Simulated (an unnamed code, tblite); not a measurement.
## A script for CaH₂O₂ (GFN1-xTB)

These are simulated results from tblite 0.8.0, not measurements. The cell began as a database structure and was relaxed with r2SCAN+rVV10 in plane waves (unnamed code). It may be hypothetical. All runs are without spin polarisation.

The symmetry is P-3m1 (No. 164, trigonal); a = 3.568 Å, c = 4.763 Å in the conventional setting, 10.50 Å³ an atom. Ca has 6 O at 2.36 Å; H has 1 O at 0.96 Å; O has 1 H at 0.96 Å and 3 Ca at 2.36 Å.

tblite solves periodic systems at the zone centre alone, so the script builds a cluster of 3×3×2 conventional cells (90 atoms), which folds in a coarse mesh of k points.

The script, run.py:

```python
import json
from ase import Atoms
from ase.build import make_supercell
from ase.units import Bohr, GPa, Hartree
from tblite.interface import Calculator

atoms = Atoms(['Ca', 'H', 'H', 'O', 'O'],
              cell=[[3.08336401, -1.78381237, 0.19811877], [3.08336401, 1.78381237, 0.19811877], [-0.30662, 0.0, 4.7530652]],
              scaled_positions=[[0.9107814, 0.0892186, 0.0], [0.244068982, 0.422506182, 0.557473128], [0.577493818, 0.755931018, 0.442526872], [0.244051814, 0.422489014, 0.759772499], [0.577510986, 0.755948186, 0.240227501]],
              pbc=True)
cluster = make_supercell(atoms, [[0, 3, 0], [-3, 0, 0], [0, 0, 2]])
calc = Calculator('GFN1-xTB', cluster.numbers, cluster.positions / Bohr, lattice=cluster.cell[:] / Bohr, periodic=cluster.pbc)
calc.set('temperature', 0.02 / Hartree)
calc.set('max-iter', 150)
res = calc.singlepoint()
levels = res.get('orbital-energies') * Hartree
nv = round(res.get('orbital-occupations').sum() / 2)
cells = len(cluster) // len(atoms)
out = {'energy_per_cell': res.get('energy') * Hartree / cells, 'homo': levels[nv - 1], 'lumo': levels[nv],
       'stress': (-res.get('virial') * Hartree / cluster.get_volume() / GPa).tolist(), 'charges': res.get('charges')[:len(atoms)].tolist(), 'electrons': 2 * nv / cells}
json.dump(out, open('results.json', 'w'))
for key, value in out.items():
    print(key, value)
```

Command: `python run.py`.

The log:

```
------------------------------------------------------------
  cycle        total energy    energy error   density error
------------------------------------------------------------
      1     -168.4358378326  -1.6889108E+02   9.2009448E-01
      2      41.05255422160   2.0948839E+02   2.2640090E+00
      3     -191.5267506494  -2.3257930E+02   4.6562861E-01
      4     -188.1226910066   3.4040596E+00   3.6275826E-01
      5     -200.0983226355  -1.1975632E+01   7.6928714E-02
      6     -200.1705350494  -7.2212414E-02   4.5148547E-02
      7     -200.3597650987  -1.8923005E-01   1.4030596E-02
      8     -200.3779508552  -1.8185756E-02   7.6335618E-04
      9     -200.3779416595   9.1956641E-06   5.3268239E-04
     10     -200.3779501947  -8.5352371E-06   2.0057491E-04
     11     -200.3779514352  -1.2405124E-06   6.6850718E-05
     12     -200.3779515512  -1.1596075E-07   3.0779658E-05
     13     -200.3779515770  -2.5747738E-08   1.2289822E-05
------------------------------------------------------------

energy_per_cell -302.92009950736315
homo -18.893035446316762
lumo -17.673635617192673
stress [[-9.238836010739668, 1.370755579378641e-07, -0.1784033575399567], [1.3707555789119106e-07, -9.24671297800065, -1.5545120079574038e-06], [-0.17840335753995698, -1.5545120079727042e-06, -6.41706459083878]]
charges [0.21624694540870615, 0.3414567495169396, 0.3414595565423269, -0.4496020586901719, -0.4495914145890614]
electrons 16.0
```

The cycle table is in hartree for the whole cluster, and the lines after it are in eV (the energy for one cell). The printed stress is in GPa and positive in compression, and the pressure is its mean diagonal.

GFN1-xTB gives a gap of 1.22 eV. On the same cell, plane-wave PBE (unnamed code, 12×12×6 k points and the special points) gives a gap of 4.40 eV and r2SCAN a gap of 5.00 eV; on shared hosts these took about 6.5 and 14 core-seconds on the 5-atom cell. Semilocal gaps usually lie below measured ones. xTB was fitted to molecules, so gaps, charges and pressures of solids can be far off, and the gap also depends on the size of the cluster.

The same script was run on cells scaled at fixed shape and fractional coordinates:

| volume (Å³/atom) | energy (meV/atom) | pressure (GPa, positive in compression) | gap (eV) |
| --- | --- | --- | --- |
| 9.24 | -36.8 | -0.06 | 1.56 |
| 9.87 | -26.4 | -4.93 | 1.38 |
| 10.50 | 0.0 | -8.30 | 1.22 |
| 11.13 | 37.5 | -10.64 | 1.07 |
| 11.76 | 82.7 | -12.26 | 0.93 |

The minimum lies beyond the smallest of these volumes.

xTB was fitted mostly to molecules, and a small cluster samples few k points, so gaps, pressures and kinks along a curve can be far from a solid's.
